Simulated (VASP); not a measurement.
The system is MgH2O2.

```
Mg H O
1.0
     3.14245    0.00000    0.00000
    -1.57122    2.72144    0.00000
     0.00000    0.00000    4.61682
Mg H O
1 2 2
Direct
  0.00000 0.00000 0.00000
  0.66667 0.33333 0.56570
  0.33333 0.66667 0.43430
  0.66667 0.33333 0.77441
  0.33333 0.66667 0.22559
```

The cell is a database's computed one.

```yaml
Program: VASP 6.6.1
Task: relaxation of cell and atoms
Functional: PBE
Potentials_or_basis: VASP PAW PBE potentials, release 64 (Mg, H, O)
Cutoff: 600 eV
k_mesh: 12 × 12 × 6
Occupations: gaussian, width 0.02 eV
Spin: no spin polarisation
```

At the start: pressure 3.8 GPa; volume 7.90 Å³/atom.

Problem. Where does the relaxation end?

Solution. Over 27 steps the energy falls by 4.0 meV/atom and the volume is 8.35 Å³/atom (+5.7 %); space group P-3m1 (No. 164, to 0.05 Å).

The path:
```tsv
step	energy change (eV)	largest force (eV/Å)	pressure (GPa)	volume (Å³)
1	0.0000	0.3689	3.76	39.48
2	0.0527	1.6564	-2.99	40.55
3	-0.0059	0.2008	2.08	39.73
4	-0.0131	0.1277	0.16	40.53
5	-0.0132	0.1208	-0.09	40.65
6	-0.0137	0.2395	0.56	40.65
7	-0.0138	0.1795	0.34	40.65
8	-0.0143	0.1434	0.39	40.67
9	-0.0152	0.0362	0.45	40.71
10	-0.0145	0.1750	0.58	40.80
11	-0.0154	0.0358	0.49	40.74
12	-0.0156	0.0403	0.44	40.79
13	-0.0163	0.0510	0.18	40.94
14	-0.0171	0.0724	-0.27	41.24
15	-0.0169	0.1128	-1.12	41.84
16	-0.0173	0.0874	-0.59	41.47
17	-0.0176	0.0347	-0.45	41.51
18	-0.0177	0.0944	-0.36	41.53
19	-0.0180	0.0887	-0.28	41.54
20	-0.0187	0.0760	-0.16	41.57
21	-0.0196	0.0528	0.11	41.62
22	-0.0191	0.0568	0.71	41.71
23	-0.0198	0.0516	0.34	41.65
24	-0.0197	0.1046	-0.07	41.70
25	-0.0199	0.0192	0.16	41.67
26	-0.0199	0.0104	0.09	41.70
27	-0.0199	0.0031	0.01	41.74
```

Final structure:
```xyz
5
Lattice="3.1793 0.0000 0.0000 -1.5897 2.7534 0.0000 0.0000 0.0000 4.7682" Properties=species:S:1:pos:R:3 pbc="T T T"
Mg    0.0000    0.0000    0.0000
H     1.5897    0.9178    2.7559
H     0.0000    1.8356    2.0123
O     1.5897    0.9178    3.7269
O     0.0000    1.8356    1.0413
```

Timing: the PBE cell relaxation behind this (5 atoms in its input) took 6.1 min (wall time) on one MPI rank of Intel Xeon Platinum 8488C (Sapphire Rapids). Launch command: `mpirun -np 1 vasp_std > vasp.out`. The host was shared, so the time is rough.
